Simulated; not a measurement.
# TiCo3 (Pm-3m): a series of runs

The runs below take TiCo3 through single point, with PBE.

All numbers are computed with an electronic-structure code; they aren't measurements. Logs are shortened: lines on timing, memory, paths and dates and some standing lists are left out, and cuts for length are marked.

## Step 1: Starting point

It takes space group Pm-3m (No. 221, cubic). The conventional cell has a = 3.571 Å, b = 3.571 Å, c = 3.571 Å, α = 90.00°, β = 90.00°, γ = 90.00°. Around Co (site symmetry 4/mmm) lie 8 Co at 2.53 Å and 4 Ti at 2.53 Å. Ti (site symmetry m-3m) has 12 Co at 2.53 Å as nearest neighbours.

## Step 2: Single point, PBE, collinear spin, ferromagnetic start

Contents of input.yaml:

```yaml
crystal:
  lattice:
    - [3.571, 0.0, 0.0]
    - [0.0, 3.571, 0.0]
    - [0.0, 0.0, 3.571]
  atoms:
    - { symbol: Co, position: [0.5, 0.5, 0.0], spin: 2.0 }
    - { symbol: Co, position: [0.5, 0.0, 0.5], spin: 2.0 }
    - { symbol: Co, position: [0.0, 0.5, 0.5], spin: 2.0 }
    - { symbol: Ti, position: [0.0, 0.0, 0.0], spin: 1.0 }
hamiltonian:
  xc: pbe
  pseudopotentials: { kind: paw }
magnetization:
  spin_polarized: true
kpoints:
  mp_grid: { grid: [8, 8, 8] }
scf:
  occupations: { method: gaussian, width: 0.019 }
output:
  forces: true
  stress: true
  eigenvalues: true
```

Potentials or basis: built-in PAW.

Started as:

```console
$ dft run input.yaml --threads 2 --pin off --max-ram 5632MiB --backend cpu --events-out ev --progress --plain --runs-dir out
```

Log:

```text
Warning: RAYON_NUM_THREADS=2 ignored (pool sized by the plan → 2); use --threads N
Engine: dft, x86_64-unknown-linux-gnu
Pseudopotentials: kind: paw
Pseudopotential: Co, paw, valence charge 17, recommended cutoff 420 eV (normal), Co.paw
Pseudopotential: Ti, paw, valence charge 12, recommended cutoff 420 eV (normal), Ti.paw
Functional definition: PBE
  parameter kappa = 0.804
  parameter beta = 0.06672455060314922
  exchange = pbe_x(kappa = kappa, mu = beta*pi^2/3)
  correlation = pbe_c(beta = beta)
Crystal: 4 atoms, lattice volume = 45.538 Å³
Basis set: ecut = 420 eV, 895 PW (Γ), exchange–correlation on 48×48×48 points (8 copies of the dense FFT grid, shifted against one another)
Bands: 42, of which v1, the nominal top of the filled ones, is band 32 counted from 1 (31 counted from 0)
Symmetry: 48 space group operations
Space group: Pm-3m (ITA 221), of the structure as read, at distance tolerance 3.6e-5 Å
Magnetic group: BNS 221.92 (UNI 1594), of the structure as read, at distance tolerance 3.6e-5 Å
k-points: 35 of 512
Non-local potential: Co, projectors of the file, l = 0: 3, l = 1: 2, l = 2: 3, l = 3: 1
Non-local potential: Ti, projectors of the file, l = 0: 3, l = 1: 2, l = 2: 3, l = 3: 1
PAW form: soft (Blöchl's): semilocal exchange-correlation on the pseudo side does not see the compensation charge
PAW one-centre angular grid: Co, 590 points (default); XC on 64 Gauss nodes
PAW one-centre angular grid: Ti, 590 points (default); XC on 64 Gauss nodes
Initial density: superposition of atomic densities (chi_scale 0.1, normalization cell)
Starting moments: Σ|m| = 7 μB on 4 of 4 sites
Initial wavefunctions: pseudopotential atomic-orbital guess
Functional: x = pbe(κ = 0.804, μ = 0.2195149727645171), c = pbe(β = 0.06672455060314922)
SCF iter   1: F=—  HF=-17878.843657 eV  |F-HF|=—  |Δ(HF+E_count)|=         —  Δρ=1.63e-1 (↑1.63e-1 ↓5.98e-2)  dr2=4.51e0  dr2_m=4.56e0  M=2.779 μB ∫|m|=3.502 μB  β_m=0.30  ethr=3.10e-3  ⟨swp⟩=5.0  Hψ=9192  notcnv=0
Mixer restart at iter 1: flushing history
preconditioner: auto → Resta (q_TF=auto, 2.880 Å⁻¹)  ε∞=9.6  [insulator: Δε(μ)=0.020 eV  Ē_g=11.382 eV  σ=0.019 eV  W_gap=0.54  n_scr=18 (ndim 8)  ℏωp=33.5 eV  f_vac=0.000  D(μ)=3.15/eV (n_scr^D=32)  ε∞_Penn≈9.6]
spin=Collinear: Resta preconditioning applied to the charge; magnetization (m = ρ↑ − ρ↓) channel mixes plain (no charge-response kernel on spin).
SCF iter   2: F=—  HF=-17876.814896 eV  |F-HF|=—  |Δ(HF+E_count)|=    2.03e0  Δρ=7.47e-2 (↑7.47e-2 ↓6.03e-2)  dr2=6.95e-1  dr2_m=1.76e0  M=2.900 μB ∫|m|=3.787 μB  β_m=0.43  ethr=3.10e-3  ⟨swp⟩=2.0  Hψ=4903  notcnv=0  defer=170
preconditioner: auto → Kerker (q_TF=auto, 2.880 Å⁻¹)  [metal: Δε(μ)=0.007 eV  Ē_g=11.217 eV  σ=0.019 eV  W_gap=0.21  n_scr=18 (ndim 8)  ℏωp=33.5 eV  f_vac=0.000  D(μ)=3.84/eV (n_scr^D=32)]
spin=Collinear: Kerker preconditioning applied to the charge; magnetization (m = ρ↑ − ρ↓) channel mixes plain (no charge-response kernel on spin).
SCF iter   3: F=—  HF=-17878.302434 eV  |F-HF|=—  |Δ(HF+E_count)|=    1.49e0  Δρ=3.08e-2 (↑2.95e-2 ↓3.08e-2)  dr2=1.98e-1  dr2_m=3.43e-1  M=2.883 μB ∫|m|=3.847 μB  β_m=0.57  ethr=1.10e-3  ⟨swp⟩=2.6  Hψ=4958  notcnv=0  defer=170
SCF iter   4: F=—  HF=-17879.105295 eV  |F-HF|=—  |Δ(HF+E_count)|=   8.03e-1  Δρ=1.84e-2 (↑8.18e-3 ↓1.84e-2)  dr2=2.55e-1  dr2_m=1.97e-2  M=2.656 μB ∫|m|=3.815 μB  β_m=0.78  ethr=3.14e-4  ⟨swp⟩=2.6  Hψ=5026  notcnv=0  defer=172
SCF iter   5: F=—  HF=-17879.084019 eV  |F-HF|=—  |Δ(HF+E_count)|=   2.13e-2  Δρ=1.25e-2 (↑7.21e-3 ↓1.25e-2)  dr2=8.34e-2  dr2_m=7.34e-3  M=2.563 μB ∫|m|=3.740 μB  β_m=0.76  ethr=3.14e-4  ⟨swp⟩=2.6  Hψ=4803  notcnv=0  defer=172
SCF iter   6: F=—  HF=-17879.130035 eV  |F-HF|=—  |Δ(HF+E_count)|=   4.60e-2  Δρ=5.13e-3 (↑5.13e-3 ↓4.36e-3)  dr2=2.33e-2  dr2_m=2.26e-4  M=2.567 μB ∫|m|=3.751 μB  β_m=0.88  ethr=1.32e-4  ⟨swp⟩=2.5  Hψ=4613  notcnv=0  defer=175
SCF iter   7: F=—  HF=-17879.135717 eV  |F-HF|=—  |Δ(HF+E_count)|=   5.68e-3  Δρ=1.35e-3 (↑1.35e-3 ↓5.07e-4)  dr2=6.26e-4  dr2_m=2.12e-4  M=2.575 μB ∫|m|=3.760 μB  β_m=0.92  ethr=3.70e-5  ⟨swp⟩=2.4  Hψ=4505  notcnv=0  defer=175
SCF iter   8: F=—  HF=-17879.135633 eV  |F-HF|=—  |Δ(HF+E_count)|=   8.40e-5  Δρ=9.75e-4 (↑4.03e-4 ↓9.75e-4)  dr2=1.21e-4  dr2_m=1.90e-4  M=2.575 μB ∫|m|=3.755 μB  β_m=0.90  ethr=9.94e-7  ⟨swp⟩=2.0  Hψ=5705  notcnv=0  defer=175
SCF iter   9: F=—  HF=-17879.135635 eV  |F-HF|=—  |Δ(HF+E_count)|=   2.22e-6  Δρ=3.94e-4 (↑2.81e-4 ↓3.94e-4)  dr2=1.31e-5  dr2_m=4.58e-5  M=2.573 μB ∫|m|=3.752 μB  β_m=0.95  ethr=1.93e-7  ⟨swp⟩=2.2  Hψ=3717  notcnv=0  defer=175
SCF iter  10: F=—  HF=-17879.135644 eV  |F-HF|=—  |Δ(HF+E_count)|=   8.67e-6  Δρ=7.09e-5 (↑7.09e-5 ↓5.93e-5)  dr2=7.87e-7  dr2_m=1.39e-6  M=2.570 μB ∫|m|=3.747 μB  β_m=0.98  ethr=2.08e-8  ⟨swp⟩=2.0  Hψ=4220  notcnv=0  defer=175
SCF iter  11: F=—  HF=-17879.135645 eV  |F-HF|=—  |Δ(HF+E_count)|=   1.17e-6  Δρ=2.46e-5 (↑1.40e-5 ↓2.46e-5)  dr2=2.85e-7  dr2_m=2.53e-8  M=2.570 μB ∫|m|=3.746 μB  β_m=0.99  ethr=1.25e-9  ⟨swp⟩=2.0  Hψ=4375  notcnv=0  defer=175
SCF iter  12: F=—  HF=-17879.135645 eV  |F-HF|=—  |Δ(HF+E_count)|=   5.21e-8  Δρ=2.89e-5 (↑2.89e-5 ↓7.20e-6)  dr2=2.75e-7  dr2_m=1.04e-7  M=2.570 μB ∫|m|=3.746 μB  β_m=0.99  ethr=4.53e-10  ⟨swp⟩=3.0  Hψ=5291  notcnv=0  defer=175
SCF iter  13: F=—  HF=-17879.135645 eV  |F-HF|=—  |Δ(HF+E_count)|=   7.61e-9  Δρ=4.52e-6 (↑4.33e-6 ↓4.52e-6)  dr2=5.28e-9  dr2_m=6.75e-9  M=2.570 μB ∫|m|=3.745 μB  β_m=0.98  ethr=4.37e-10  ⟨swp⟩=2.1  Hψ=3991  notcnv=0  defer=175
SCF iter  14: F=-17879.135645 eV  HF=-17879.135645 eV  |F-HF|=1.32e-8  |Δ(HF+E_count)|=  5.68e-10  Δρ=3.30e-6 (↑3.30e-6 ↓2.43e-6)  dr2=1.50e-8  dr2_m=6.02e-10  M=2.570 μB ∫|m|=3.745 μB  ethr=8.39e-12  ⟨swp⟩=7.2  Hψ=9434  notcnv=0
SCF 1 converged in 14 iterations: F = -17879.135645 eV  dr2 = 1.50e-8
SCF converged after 14 iterations
Magnetization: 2.5701 μB (32.7850 up, 30.2150 down)
Absolute magnetization: 3.7459 μB (∫|ρ↑−ρ↓|, with the PAW one-centre terms)
Spin contamination: 0.1426 ħ² per cell (⟨S²⟩ above its minimum at these occupations)
Per-site moments (μB) at R_I (Å): [(1.0473054131512542, 1.0415948051920791), (1.047305413151254, 1.0415948051920791), (1.0473054131512551, 1.0415948051920791), (-0.34542417577191115, 1.0415948051920791)]
Free energy (F): -17879.135645 eV
Harris-Foulkes:  -17879.135645 eV  (|F-HF|=1.32e-8)
Internal energy: -17879.134447 eV  (E = F + TS)
E sigma→0 (E₀):  -17879.135046 eV
Entropy (-TS):   -0.001197 eV (-0.299 meV/atom)
Fermi energy:    18.445307 eV
--- Per-component energies (eV) ---
  E_band       = -829.943999
  E_kinetic    = 1644.979856
  E_local      = -9463.417135  (includes V_loc(G=0)·N_el)
  E_nonlocal   = 1367.328140
  E_hartree    = 4001.816192
  E_xc         = -578.202468
  E_vxc        = -742.530901  (∫ρ·V_xc dr)
  E_paw        = -5594.077771  (= ΣΔE_a)
  E_vpaw       = -1639.928769  (= ΣTr[D̂ρ^β])
  E_aug_tail   = 0.000338  (compensation charges beyond the density's cutoff)
  E_ewald      = -9257.561599
  E_smearing   = -0.001197  (= −TS)
  E_closure    = 0.000000  (closes the sum)
  Σ components = -17879.135645   (vs F -17879.135645, Δ=0.00e0)
--- Forces (eV/Å), atoms counted from 1 ---
  atom   1  Co     0.00000000    -0.00000000     0.00000000
  atom   2  Co     0.00000000    -0.00000000     0.00000000
  atom   3  Co     0.00000000    -0.00000000     0.00000000
  atom   4  Ti    -0.00000000    -0.00000000    -0.00000000
  max |Σ_I F_I| component: 4.06e-28 eV/Å
--- Stress (GPa, compression-positive) ---
        5.585643      -0.000000       0.000000
        0.000000       5.585643       0.000000
       -0.000000       0.000000       5.585643
  P = ⅓ Tr σ = 5.5856 GPa (55.856 kbar)
--- Band table (eV; the first three rows and the last of 70) ---
  k-point 0 ↑: bands = ["-76.9698", "-76.9244", "-76.9244", "-40.3568", "-40.3568", "-40.3568", "-40.1521", "-40.1521", "-40.1521", "-40.1321", "-40.1321", "-40.1321", "-37.8532", "-14.1299", "-14.1299", "-14.1299", "10.2428", "13.7539", "13.7539", "13.9947", "14.5565", "14.5565", "14.5565", "16.7147", "16.7147", "16.7147", "17.5895", "17.5895", "18.1355", "18.4635", "18.4635", "18.4635", "20.6967", "20.6967", "21.5900", "21.5900", "21.5900", "21.8677", "21.8677", "21.8677", "29.6610", "29.8008"]
  k-point 1 ↑: bands = ["-76.9682", "-76.9259", "-76.9244", "-40.3537", "-40.3537", "-40.3516", "-40.1533", "-40.1533", "-40.1524", "-40.1395", "-40.1340", "-40.1340", "-37.8508", "-14.1400", "-14.1304", "-14.1304", "10.4533", "13.8326", "13.8833", "14.0793", "14.6254", "14.6424", "14.6424", "16.6347", "16.7680", "16.7680", "17.5092", "17.6003", "18.0570", "18.1584", "18.1584", "18.4637", "20.0532", "20.6105", "20.8885", "20.8885", "21.4418", "21.8525", "22.8739", "22.8739", "29.6340", "29.7185"]
  k-point 2 ↑: bands = ["-76.9639", "-76.9301", "-76.9244", "-40.3457", "-40.3457", "-40.3374", "-40.1591", "-40.1575", "-40.1575", "-40.1532", "-40.1376", "-40.1376", "-37.8451", "-14.1643", "-14.1315", "-14.1315", "11.0614", "13.9536", "14.2364", "14.3311", "14.8200", "14.8984", "14.8984", "16.4128", "16.8845", "16.8845", "17.2883", "17.5001", "17.5001", "17.6075", "17.8414", "18.4641", "18.6117", "20.2436", "20.2436", "20.3998", "21.2339", "21.8170", "24.2838", "24.2838", "29.4055", "29.4739"]
  k-point 34 ↓: bands = ["-75.6764", "-75.6764", "-75.6764", "-39.1190", "-39.0845", "-39.0845", "-39.0845", "-38.9132", "-38.9132", "-38.9132", "-38.8690", "-38.8690", "-38.1785", "-14.5099", "-14.5099", "-14.5099", "14.1322", "14.1322", "14.1322", "14.9479", "17.2576", "17.2576", "17.2576", "17.5474", "17.5474", "17.5474", "17.6452", "17.6452", "18.1913", "18.9952", "18.9952", "18.9952", "19.4494", "19.4494", "19.4494", "20.8035", "20.8035", "20.8035", "21.4561", "21.4561", "26.7790", "26.7790"]
```

Wall time 2.3 s (2 threads of AMD EPYC 9B45 (Zen 5), shared host); peak memory 0.54 GiB.

What came out:

| Property | Result |
| --- | --- |
| Free energy | -17879.1356 eV |
| Pressure | 5.6 GPa |
| Band gap on the k mesh | none (metal or under the smearing width) |
| Net moment | 2.57 μB per cell |
| Absolute moment | 3.75 μB per cell |
| Site moments | Co +1.05; Ti -0.35 μB |

Caveat: the starting moments weren't kept.

## Step 3: Single point, PBE, collinear spin, ferromagnetic start

Changes to input.yaml since step 2:

```diff
@@ -18,3 +18,3 @@
 scf:
-  occupations: { method: gaussian, width: 0.019 }
+  occupations: { method: gaussian, width: 0.02 }
 output:
```

Potentials or basis: built-in PAW.

Started as:

```console
$ dft run input.yaml --threads 2 --pin off --max-ram 5632MiB --backend cpu --events-out ev --progress --plain --runs-dir out
```

Log:

```text
Warning: RAYON_NUM_THREADS=2 ignored (pool sized by the plan → 2); use --threads N
Engine: dft, x86_64-unknown-linux-gnu
Pseudopotentials: kind: paw
Pseudopotential: Co, paw, valence charge 17, recommended cutoff 420 eV (normal), Co.paw
Pseudopotential: Ti, paw, valence charge 12, recommended cutoff 420 eV (normal), Ti.paw
Functional definition: PBE
  parameter kappa = 0.804
  parameter beta = 0.06672455060314922
  exchange = pbe_x(kappa = kappa, mu = beta*pi^2/3)
  correlation = pbe_c(beta = beta)
Crystal: 4 atoms, lattice volume = 45.538 Å³
Basis set: ecut = 420 eV, 895 PW (Γ), exchange–correlation on 48×48×48 points (8 copies of the dense FFT grid, shifted against one another)
Bands: 42, of which v1, the nominal top of the filled ones, is band 32 counted from 1 (31 counted from 0)
Symmetry: 48 space group operations
Space group: Pm-3m (ITA 221), of the structure as read, at distance tolerance 3.6e-5 Å
Magnetic group: BNS 221.92 (UNI 1594), of the structure as read, at distance tolerance 3.6e-5 Å
k-points: 35 of 512
Non-local potential: Co, projectors of the file, l = 0: 3, l = 1: 2, l = 2: 3, l = 3: 1
Non-local potential: Ti, projectors of the file, l = 0: 3, l = 1: 2, l = 2: 3, l = 3: 1
PAW form: soft (Blöchl's): semilocal exchange-correlation on the pseudo side does not see the compensation charge
PAW one-centre angular grid: Co, 590 points (default); XC on 64 Gauss nodes
PAW one-centre angular grid: Ti, 590 points (default); XC on 64 Gauss nodes
Initial density: superposition of atomic densities (chi_scale 0.1, normalization cell)
Starting moments: Σ|m| = 7 μB on 4 of 4 sites
Initial wavefunctions: pseudopotential atomic-orbital guess
Functional: x = pbe(κ = 0.804, μ = 0.2195149727645171), c = pbe(β = 0.06672455060314922)
SCF iter   1: F=—  HF=-17878.843348 eV  |F-HF|=—  |Δ(HF+E_count)|=         —  Δρ=1.63e-1 (↑1.63e-1 ↓5.97e-2)  dr2=4.51e0  dr2_m=4.56e0  M=2.780 μB ∫|m|=3.503 μB  β_m=0.30  ethr=3.10e-3  ⟨swp⟩=5.0  Hψ=9193  notcnv=0
[... 20 lines left out ...]
SCF converged after 14 iterations
Magnetization: 2.5716 μB (32.7858 up, 30.2142 down)
Absolute magnetization: 3.7489 μB (∫|ρ↑−ρ↓|, with the PAW one-centre terms)
Spin contamination: 0.1429 ħ² per cell (⟨S²⟩ above its minimum at these occupations)
Per-site moments (μB) at R_I (Å): [(1.0480707521696635, 1.0415948051920791), (1.0480707521696626, 1.0415948051920791), (1.048070752169663, 1.0415948051920791), (-0.34581837722739844, 1.0415948051920791)]
Free energy (F): -17879.135710 eV
Harris-Foulkes:  -17879.135710 eV  (|F-HF|=2.05e-9)
Internal energy: -17879.134385 eV  (E = F + TS)
E sigma→0 (E₀):  -17879.135047 eV
Entropy (-TS):   -0.001325 eV (-0.331 meV/atom)
Fermi energy:    18.445286 eV
--- Per-component energies (eV) ---
  E_band       = -829.945653
  E_kinetic    = 1644.977933
  E_local      = -9463.408177  (includes V_loc(G=0)·N_el)
  E_nonlocal   = 1367.328375
  E_hartree    = 4001.808718
  E_xc         = -578.202413
  E_vxc        = -742.530810  (∫ρ·V_xc dr)
  E_paw        = -5594.077559  (= ΣΔE_a)
  E_vpaw       = -1639.928298  (= ΣTr[D̂ρ^β])
  E_aug_tail   = 0.000338  (compensation charges beyond the density's cutoff)
  E_ewald      = -9257.561599
  E_smearing   = -0.001325  (= −TS)
  E_closure    = 0.000000  (closes the sum)
  Σ components = -17879.135710   (vs F -17879.135710, Δ=0.00e0)
--- Forces (eV/Å), atoms counted from 1 ---
  atom   1  Co     0.00000000     0.00000000     0.00000000
  atom   2  Co     0.00000000    -0.00000000    -0.00000000
  atom   3  Co     0.00000000    -0.00000000    -0.00000000
  atom   4  Ti    -0.00000000     0.00000000    -0.00000000
  max |Σ_I F_I| component: 1.41e-28 eV/Å
--- Stress (GPa, compression-positive) ---
        5.593286       0.000000       0.000000
        0.000000       5.593286       0.000000
        0.000000       0.000000       5.593286
  P = ⅓ Tr σ = 5.5933 GPa (55.933 kbar)
--- Band table (eV; the first three rows and the last of 70) ---
  k-point 0 ↑: bands = ["-76.9703", "-76.9249", "-76.9249", "-40.3573", "-40.3573", "-40.3573", "-40.1526", "-40.1526", "-40.1526", "-40.1326", "-40.1326", "-40.1326", "-37.8528", "-14.1296", "-14.1296", "-14.1296", "10.2429", "13.7538", "13.7538", "13.9944", "14.5563", "14.5563", "14.5563", "16.7144", "16.7144", "16.7144", "17.5890", "17.5890", "18.1350", "18.4630", "18.4630", "18.4630", "20.6967", "20.6967", "21.5901", "21.5901", "21.5901", "21.8678", "21.8678", "21.8678", "29.6608", "29.8009"]
  k-point 1 ↑: bands = ["-76.9687", "-76.9264", "-76.9249", "-40.3542", "-40.3542", "-40.3522", "-40.1538", "-40.1538", "-40.1529", "-40.1400", "-40.1345", "-40.1345", "-37.8505", "-14.1397", "-14.1301", "-14.1301", "10.4533", "13.8325", "13.8831", "14.0790", "14.6251", "14.6421", "14.6421", "16.6344", "16.7676", "16.7676", "17.5087", "17.5998", "18.0565", "18.1580", "18.1580", "18.4632", "20.0531", "20.6105", "20.8886", "20.8886", "21.4419", "21.8527", "22.8740", "22.8740", "29.6339", "29.7185"]
  k-point 2 ↑: bands = ["-76.9644", "-76.9306", "-76.9249", "-40.3463", "-40.3463", "-40.3379", "-40.1596", "-40.1580", "-40.1580", "-40.1537", "-40.1381", "-40.1381", "-37.8447", "-14.1639", "-14.1312", "-14.1312", "11.0615", "13.9535", "14.2363", "14.3308", "14.8197", "14.8981", "14.8981", "16.4126", "16.8842", "16.8842", "17.2878", "17.4997", "17.4997", "17.6070", "17.8409", "18.4636", "18.6116", "20.2437", "20.2437", "20.3998", "21.2341", "21.8172", "24.2839", "24.2839", "29.4054", "29.4739"]
  k-point 34 ↓: bands = ["-75.6759", "-75.6759", "-75.6759", "-39.1184", "-39.0842", "-39.0842", "-39.0842", "-38.9128", "-38.9128", "-38.9128", "-38.8684", "-38.8684", "-38.1786", "-14.5099", "-14.5099", "-14.5099", "14.1323", "14.1323", "14.1323", "14.9480", "17.2579", "17.2579", "17.2579", "17.5477", "17.5477", "17.5477", "17.6454", "17.6454", "18.1912", "18.9951", "18.9951", "18.9951", "19.4498", "19.4498", "19.4498", "20.8037", "20.8037", "20.8037", "21.4561", "21.4561", "26.7791", "26.7791"]
```

It took 2.5 s on 2 threads of AMD EPYC 9B45 (Zen 5), shared host; peak memory 0.55 GiB.

What came out:

```
Free energy            : -17879.1357 eV
Pressure               : 5.6 GPa
Band gap on the k mesh : none (metal or under the smearing width)
Net moment             : 2.57 μB per cell
Absolute moment        : 3.75 μB per cell
Site moments           : Co +1.05; Ti -0.35 μB
```

Caveat: the starting moments weren't kept.

(Continued in part 2 of 2.)
